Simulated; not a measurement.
## LiO: the effect of functional

LiO:

```
O Li
1.0
     2.50382    0.00000    0.00000
     0.00000    2.50382    0.00000
     0.00000    0.00000    2.50382
O Li
1 1
Cartesian
  0.0000 0.0000 0.0000
  1.2519 1.2519 1.2519
```

The cell comes from a database or a generator and needn't be the stable form of this composition.

The cell isn't the ideal one: volume scaled by 0.96.

Alike in all runs:

```yaml
Program: an electronic-structure code
Task: single point
Potentials_or_basis: all-electron LAPW, scalar-relativistic
Basis_error_allowed: 0.001 eV/atom
k_mesh: 10 × 10 × 10
Occupations: fermi-dirac, width 0.05 eV
Spin: no spin polarisation
```

```tsv
functional	cutoff	pressure (GPa)
LDA	244 eV (chosen from the basis error)	?
PBEsol	244 eV (chosen from the basis error)	-5.2
r2SCAN	245 eV (chosen from the basis error)	-4.7
```

**Question.** What does the run with functional LDA give?

**Answer.** Pressure -10.2 GPa.

Caveats: an odd number of electrons without spin polarisation forces a metal; a magnetic or distorted state may lie lower.

Wall-clock times with 2 atoms in the input: LDA single point, 3.6 s; PBEsol single point, 4 s; r2SCAN single point, 5.1 s. They ran on one thread of Arm Neoverse V1. This isn't a like-for-like benchmark. The hosts were shared with other jobs. The program was a development build.
